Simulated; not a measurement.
Ta2O5 — electric field gradients

The cell is a Materials Project structure (computed, not necessarily an observed phase).

Space group Pm (No. 6); a = 6.2274, b = 3.8754, c = 7.4249 Å.

```
site  Wyckoff  site symmetry       x       y       z
 Ta1       1a              m  0.0022  0.0000  0.0003
 Ta2       1a              m  0.0028  0.0000  0.5007
 Ta3       1a              m  0.5342  0.0000  0.2503
 Ta4       1a              m  0.4708  0.0000  0.7503
  O5       1b              m  0.0086  0.5000  0.0012
  O6       1b              m  0.0089  0.5000  0.4991
  O7       1b              m  0.5699  0.5000  0.2505
  O8       1b              m  0.4414  0.5000  0.7505
  O9       1a              m  0.3188  0.0000  0.0635
 O10       1a              m  0.8805  0.0000  0.2504
 O11       1a              m  0.6952  0.0000  0.5683
 O12       1a              m  0.3203  0.0000  0.4387
 O13       1a              m  0.1280  0.0000  0.7504
 O14       1a              m  0.6937  0.0000  0.9338
```

One atom of each set is listed.

All values are calculated (DFT, r2SCAN, plane waves and PAW (field gradients read without the response of the frozen cores, which leaves them typically 4 to 6 % off), scalar-relativistic, 500 eV cutoff, Γ-centred 4×6×4 k-points, Fermi–Dirac smearing 0.02 eV), not measured.

C_Q = eQV_zz/h, which is 24.18 MHz for Q = 1 b and V_zz = 10²¹ V/m²; η = (V_xx − V_yy)/V_zz.

¹⁸¹Ta: I = 7/2, Q = 3170 mb; ¹⁷O: I = 5/2, Q = -25.58 mb. Nuclear quadrupole moments: year-2017 set (Pyykkö).

```csv
site,atoms,first shell,V_zz (10²¹ V/m²),η,C_Q (MHz)
Ta1,1,6 O at 1.94–2.03 Å,-31.1,0.88,-2381
Ta2,1,6 O at 1.94–2.03 Å,-31.1,0.88,-2382
Ta3,1,5 O at 1.93–2.16 Å,-46.7,0.77,-3577
Ta4,1,5 O at 1.94–2.14 Å,-46.5,0.94,-3565
O5,1,"2 Ta at 1.94 Å, angle 178°",-1.54,0.13,0.953
O6,1,"2 Ta at 1.94 Å, angle 178°",-1.54,0.14,0.951
O7,1,"2 Ta at 1.95 Å, angle 167°",-2.67,0.65,1.65
O8,1,"2 Ta at 1.95 Å, angle 169°",-2.50,0.41,1.54
O9,1,"2 Ta at 1.93–2.03 Å, angle 147°; also 1 Ta at 2.51 Å",-4.85,0.70,3.00
O10,1,3 Ta at 2.01–2.16 Å,-6.44,0.54,3.98
O11,1,"2 Ta at 1.94–1.98 Å, angle 151°; also 1 Ta at 2.56 Å",-4.45,0.82,2.76
O12,1,"2 Ta at 1.93–2.03 Å, angle 147°; also 1 Ta at 2.50 Å",-4.87,0.70,3.01
O13,1,3 Ta at 2.01–2.14 Å,-6.31,0.55,3.90
O14,1,"2 Ta at 1.95–1.98 Å, angle 150°; also 1 Ta at 2.55 Å",-4.48,0.82,2.77
```

At O9 and O12 V_zz stands upright on the plane of its two bonds (within 1°) in each case. At O10 and O13 V_zz stands upright on the plane through its three neighbours (within 1°) in each case.

At this cell the r2SCAN pressure is -7 GPa, so with r2SCAN the cell would shrink if it were relaxed. The entry's cell may itself be off. The largest force is 0.3 eV/Å, so the atoms aren't at the calculated equilibrium and relaxing them would move these values. Without spin–orbit coupling the gradients at and beside Ta can be off by some per cent, at some sites by more. Where η is near 1 the sign of V_zz means little.

Cost: the run behind this (14 atoms in its input) took 69 s (wall time) on one thread of Intel Xeon Platinum 8488C (Sapphire Rapids), with a peak memory of 0.96 GiB. Launch command: `dft run input.yaml --threads 1 --pin off --max-ram 3072MiB --backend cpu --events-out ev --progress --plain --runs-dir out`. The host was shared, and the program was a development build.
